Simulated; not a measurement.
CdPb3: what symmetry allows forces and stress to be

```
Cd Pb
1.0
    -2.53282    2.53282    4.91612
     2.53282   -2.53282    4.91612
     2.53282    2.53282   -4.91612
Cd Pb
1 3
Direct
  0.97606 0.97606 0.00000
  0.77455 0.27455 0.50000
  0.27455 0.77455 0.50000
  0.47483 0.47483 0.00000
```

These are results of an electronic-structure code, DFT PBE, scalar-relativistic, plane waves, PAW, not measurements.

Settings: cutoff 420 eV, Γ-centred mesh 10×10×10 on the computed 4-atom cell, Gaussian smearing of 0.10 eV; no spin polarisation.

This distorted cell has space group I4mm, with 8 operations.

**Question.** Without a calculation: in which directions can each atom feel a force?

**Answer.** A force must be left unchanged by every operation that keeps its atom in place, so it lies in the space that those operations leave fixed. Atoms that the group maps onto each other feel forces of one size.
| atom | site symmetry | operations at the site | equivalent to atom | allowed force (Cartesian) |
| --- | --- | --- | --- | --- |
| Cd1 | 4mm | 8 | 1 | along (0.00, 0.00, 1.00) |
| Pb2 | 2mm. | 4 | 2 | along (0.00, 0.00, 1.00) |
| Pb3 | 2mm. | 4 | 2 | along (0.00, 0.00, 1.00) |
| Pb4 | 4mm | 8 | 4 | along (0.00, 0.00, 1.00) |

That leaves 3 independent force components of 12, tied by 1 condition that the forces sum to zero, so 2 remain. A relaxation in this cell that keeps the symmetry moves the atoms in these directions alone.

**Question.** And the stress tensor?

**Answer.** It must be invariant under the point group, which leaves 2 independent components: yz, xz, xy vanish; xx = yy.

**Question.** Do the computed values obey this?

**Answer.** Yes. Forces (eV/Å):
```
Cd1  0.000  0.000  0.481
Pb2  0.000  0.000 -0.815
Pb3  0.000  0.000 -0.815
Pb4  0.000  0.000  1.148
```

Stress (GPa, compression positive, xx yy zz yz xz xy): 1.12 1.12 0.81 0.00 0.00 0.00. The program imposes the same operations on density, forces and stress, so this confirms the analysis and is no independent test of the calculation.

Spin–orbit coupling is left out, which can shift energies with elements as heavy as these.

The PBE single point behind this (4 atoms in its input) took 19 s of wall time on one thread (processor not recorded). Launch command: `dft run input.yaml --threads 1 --pin off --max-ram 1331MiB --backend cpu --events-out ev --progress --plain --runs-dir out`. The program was a development build.
